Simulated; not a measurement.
SnS, space group Cmcm: an equation of state with a fit, run with the program's Python interface.

Script `eos_sns.py`:
```python
"""Energy against volume for SnS, with a fit."""

import warnings

import dft as az
import numpy as np
from pymatgen.analysis.eos import EOS

vectors0 = np.array([
    [2.074, -5.74, 0.0],
    [2.074, 5.74, 0.0],
    [0.0, 0.0, 4.177],
])
sites = [
    ("Sn", (0.88, 0.12, 0.25)),
    ("Sn", (0.12, 0.88, 0.75)),
    ("S", (0.651, 0.349, 0.25)),
    ("S", (0.349, 0.651, 0.75)),
]


def on_lattice(cell):
    crystal = az.Crystal(lattice=az.Lattice.of(cell))
    for symbol, position in sites:
        crystal = crystal.atom(symbol, position)
    return crystal

warnings.simplefilter("ignore", az.DeckWarning)

# uniform scaling of the cell
volumes, energies, pressures = [], [], []
for scale in np.linspace(0.88, 1.12, 7):
    cell = vectors0 * scale ** (1 / 3)
    job = on_lattice(cell).calculation()
    job = job.functional("pbesol")
    job = job.basis(470).occupations(az.OccupationsMethod.FERMI_DIRAC, width=0.02)
    job = job.kpoints(6, 6, 6).stress()
    summary = job.run(threads=1).report
    volumes.append(abs(np.linalg.det(cell)) / len(sites))
    energies.append(summary["free_energy_ev"] / len(sites))
    pressures.append(np.trace(summary["stress_gpa"]) / 3)
    print(f"V = {volumes[-1]:8.4f} A^3/atom  F = {energies[-1]:.5f} eV/atom  P = {pressures[-1]:8.3f} GPa")

for form in ["birch_murnaghan", "pourier_tarantola"]:
    fit = EOS(eos_name=form).fit(volumes, energies)
    print(f"{form:18s} V0 {fit.v0:8.4f} A^3/atom  B0 {fit.b0_GPa:7.1f} GPa  B1 {fit.b1:5.2f}")
```

Its results, one of them left out:

| V (Å³/atom) | F less the lowest row shown (meV/atom) |
| --- | --- |
| 21.880 | 11.74 |
| 22.874 | 0.00 |
| 23.869 | 6.26 |
| 24.863 | 26.84 |
| 25.858 | 58.79 |
| 26.852 | 99.76 |
| 27.847 | ? |

What is the missing energy at 27.847 Å³ an atom?

A third-order Birch-Murnaghan fit, E = E0 + (9 V0 B0 / 16) [(t - 1)³ B' + (t - 1)² (6 - 4t)] with t = (V0/V)^(2/3), through the 6 rows shown gives V0 = 22.989 Å³, B0 = 65.0 GPa, B' = 4.33 and E0 = -0.12 meV. At V = 27.847 Å³, t = 0.88003, and the fit extrapolates to 147.89 meV. The run gave 147.86 meV, a miss of 0.03 meV.

What to keep in mind:
- Shape and fractional positions are held along the curve, so the bulk modulus is an upper value where they are free to relax.
- Of the deposited cell: it was measured well above room temperature.
- This is a high-temperature or high-pressure form, not the ambient phase.
- Pressure is positive in compression.
- The starting cell is as deposited in a crystallographic database; the results hold for this polymorph, which needn't be the stable one.
- Timing: 62 s on 1 thread of Arm Neoverse V1, on a shared host, peak memory 0.58 GiB.
